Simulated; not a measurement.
## How far is PAW off for LiCuS₂?

```
Li Cu S
1.0
     3.86608   -1.71055    0.00000
     3.86608    1.71055    0.00000
    -2.80107    0.00000    5.37265
Li Cu S
1 1 2
Direct
  0.50000 0.50000 0.50000
  0.50000 0.50000 0.00000
  0.87316 0.87316 0.73433
  0.12684 0.12684 0.26566
```

Atoms are numbered in the order listed.

The conventional cell has a = 7.732 Å, b = 3.421 Å, c = 6.059 Å, α = 90.00°, β = 117.54°, γ = 90.00°. Li (atom 1) is surrounded by 6 S at 2.56 to 2.68 Å. Cu (atom 2) has 4 S at 2.24 Å as nearest neighbours. S (atom 3) has 2 Cu at 2.24 Å and 1 Li at 2.56 Å as nearest neighbours.

The cell is the one relaxed in the Materials Project (mp-753722), not relaxed further here; entries there can be hypothetical.

Levels of theory: DFT, PBEsol, PAW with the program's default frozen-core files, scalar-relativistic; DFT, PBEsol, all-electron PAW with datasets made for the crystal, scalar-relativistic; DFT, PBEsol, all-electron LAPW, scalar-relativistic.

For PAW: a Γ-centred 13×13×8 k mesh, Fermi–Dirac smearing of 0.03 eV, cutoff 420 eV, no spin polarisation; the PAW files were made with PBE, and the program remakes their frozen cores for this functional. The crystal-made all-electron datasets (AE datasets) take a cutoff of 300 eV at this cell. LAPW targets a basis error of 1 meV/atom. The runs share mesh, smearing and spin set-up. Plane-wave (PAW) pressures include the program's estimate of the Pulay term.

Stress and pressure are positive in compression.

Levels count from the Fermi level.

| quantity | PAW | AE datasets | LAPW |
| --- | --- | --- | --- |
| pressure (GPa) | -3.59 | -3.61 | -3.61 |
| stress xx (GPa) | -1.42 | -1.44 | -1.44 |
| stress yy (GPa) | -4.80 | -4.85 | -4.85 |
| stress zz (GPa) | -4.55 | -4.54 | -4.54 |
| stress xz (GPa) | -0.62 | -0.62 | -0.62 |
| force on S3, z (eV/Å) | 0.306 | 0.311 | 0.311 |
| highest filled level at Γ (eV) | -0.211 | -0.221 | -0.221 |
| lowest empty level at Γ (eV) | 0.849 | 0.850 | 0.850 |
| highest filled level at M2 (eV) | -0.786 | -0.800 | -0.800 |
| lowest empty level at M2 (eV) | 0.597 | 0.598 | 0.598 |
| highest filled level at A (eV) | -0.890 | -0.902 | -0.902 |
| lowest empty level at A (eV) | 1.804 | 1.806 | 1.806 |

PAW's pressure differs from the LAPW value by +0.02 GPa. Datasets made for the crystal and LAPW share parts of one code, so their agreement isn't an independent check.

Run times: 3 timed runs behind this (inputs of 4 atoms) took 64 s to 4.4 min of wall time each, on one thread of Arm Neoverse V2. Launch command: `dft run input.yaml --threads 1 --pin off --max-ram 4096MiB --backend cpu --events-out ev --progress --plain --runs-dir out`. The hosts were shared with other jobs. The program was a development build.
